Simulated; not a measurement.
Gradients around a point defect in ZnS with Al replacing Zn

Defect: Al replacing Zn, cell charge +1, 54 atoms; a supercell of ZnS (zinc blende type, F-43m) built from a COD entry, with the ions relaxed around the defect (PBE).

Space group F-43m (No. 216); a = 16.2435 Å.

| site | Wyckoff | site symmetry | x | y | z |
| --- | --- | --- | --- | --- | --- |
| Al | 4a | -43m | 0.0000 | 0.0000 | 0.0000 |
| Zn2 | 48h | ..m | 0.1678 | 0.0019 | 0.1678 |
| Zn5 | 16e | .3m | 0.3337 | 0.8337 | 0.1663 |
| Zn9 | 16e | .3m | 0.6669 | 0.6669 | 0.3331 |
| Zn15 | 24f | 2.mm | 0.5000 | 0.6659 | 0.5000 |
| S28 | 16e | .3m | 0.0815 | 0.9185 | 0.0815 |
| S29 | 24g | 2.mm | 0.2500 | 0.9165 | 0.2500 |
| S33 | 48h | ..m | 0.5832 | 0.7496 | 0.4168 |
| S41 | 16e | .3m | 0.4167 | 0.5833 | 0.4167 |
| S54 | 4c | -43m | 0.7500 | 0.2500 | 0.7500 |

One atom of each set is listed; the run and its k-mesh use a cell of 54 atoms with edges of 11.49, 11.49, 11.49 Å.

Computed with an electronic-structure code: DFT, PBE, plane waves and PAW (field gradients read without the response of the frozen cores, which leaves them typically 4 to 6 % off), scalar-relativistic, 420 eV cutoff, Γ-centred 3×3×3 k-points, Fermi–Dirac smearing 0.01 eV, cell charge +1.

C_Q = eQV_zz/h, which is 24.18 MHz for Q = 1 b and V_zz = 10²¹ V/m²; η = (V_xx − V_yy)/V_zz.

Moments used: Q(27Al) = 146.6 mb; Q(33S) = -69.40 mb; Q(67Zn) = 122.0 mb.

(1) List the sites by distance from the defect with their parameters.

Results:

(1) The run is not spin-polarised.

| site | atoms alike | distance (Å) | to the next image (Å) | V_zz (10²¹ V/m²) | η | C_Q (MHz) |
| --- | --- | --- | --- | --- | --- | --- |
| Al | 1 | 0.00 | 11.49 | 0.00 | – | 0 |
| S28 | 4 | 2.29 | 9.71 | 2.74 | 0.00 | -4.59 |
| Zn2 | 12 | 3.86 | 7.63 | 2.17 | 0.33 | 6.41 |
| S33 | 12 | 4.49 | 8.01 | 0.34 | 0.88 | -0.563 |
| Zn15 | 6 | 5.43 | 8.56 | -0.34 | 0.95 | -0.999 |
| S29 | 6 | 5.90 | 5.90 | 0.73 | 0.63 | -1.23 |
| Zn9 | 4 | 6.63 | 6.63 | -0.28 | 0.00 | -0.835 |
| Zn5 | 4 | 6.63 | 6.63 | -0.37 | 0.00 | -1.11 |
| S54 | 1 | 7.03 | 7.03 | 0.00 | – | 0 |
| S41 | 4 | 7.03 | 7.03 | 0.075 | 0.00 | -0.126 |

In the pure host every site is cubic and has no gradient, so all of these come from the defect and its images.

The impurity has 4 S at 2.29 Å.

The defect repeats with the cell of 54 atoms, so it feels its images. S29, Zn9, Zn5, S54 and S41 lie about as near to a second image as to the first, so V_zz and η there (zeros too) aren't those beside a lone defect. The relaxation keeps the site symmetry -43m of the start, so the impurity can't leave its site; a start off the site could end lower. A uniform background compensates the cell's charge. Where η is near 1 the sign of V_zz means little.

Run time: the run behind this (54 atoms in its input) took 1.9 min (wall time) on 4 threads of Intel Xeon Platinum 8375C (Ice Lake), with a peak memory of 6.2 GiB. Command: `dft run input.yaml --threads 4 --pin off --max-ram 8192MiB --backend cpu --events-out ev --progress --plain --runs-dir out`. The machine was shared, so the time is rough. The program was a development build.
